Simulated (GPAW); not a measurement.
Crystal: GaN.

```
Ga N
1.0
     3.18000    0.00000    0.00000
    -1.59000    2.75396    0.00000
     0.00000    0.00000    5.16600
Ga N
2 2
Direct
  0.66667 0.33333 0.50000
  0.33333 0.66667 0.00000
  0.66667 0.33333 0.87500
  0.33333 0.66667 0.37500
```

```yaml
Program: GPAW 26.7.0
Task: relaxation of cell and atoms
Functional: revTPSS
Dispersion: D4
Potentials_or_basis: GPAW PAW data sets (gpaw-data 1.2.1)
Cutoff: 800 eV
Basis: pw
k_mesh: 7 × 7 × 4
Occupations: fermi-dirac, width 0.05 eV
Spin: no spin polarisation
```

At the start: pressure 6.2 GPa; volume 11.31 Å³/atom.

Question: How do energy, volume and symmetry change on relaxing?

Answer: Over 6 steps the energy falls by 7.6 meV/atom and the volume is 11.63 Å³/atom (+2.8 %); space group P6_3mc (No. 186, to 0.05 Å).

The path:
| step | energy change (eV) | largest force (eV/Å) | pressure (GPa) | volume (Å³) |
| --- | --- | --- | --- | --- |
| 1 | 0.0000 | 0.1842 | 6.15 | 45.24 |
| 2 | -0.0098 | 0.0882 | 5.06 | 45.45 |
| 3 | -0.0275 | 0.1044 | 1.26 | 46.24 |
| 4 | -0.0294 | 0.0824 | 0.46 | 46.41 |
| 5 | -0.0304 | 0.0227 | -0.07 | 46.53 |
| 6 | -0.0304 | 0.0013 | -0.05 | 46.52 |

Final structure:
```
Ga N
1.0
     3.20942   -0.00003    0.00000
    -1.60473    2.77942    0.00000
     0.00000    0.00000    5.21522
Ga N
2 2
Cartesian
  1.6047 0.9265 2.6019
  0.0000 1.8529 -0.0057
  1.6047 0.9265 4.5690
  0.0000 1.8529 1.9613
```

Caveat: the data sets keep Ga 3d, Li 1s and Be 1s frozen, and some such compounds lay over 1.5 % in volume off other programs; the real-space grid changes only in steps as the cell moves; the PAW data sets were made with another functional, which shifts forces and pressure a little.

Run time: the revTPSS+D4 cell relaxation behind this (4 atoms in its input) took 14 min of wall time on one thread of Arm Neoverse V2. The host was shared with other jobs.
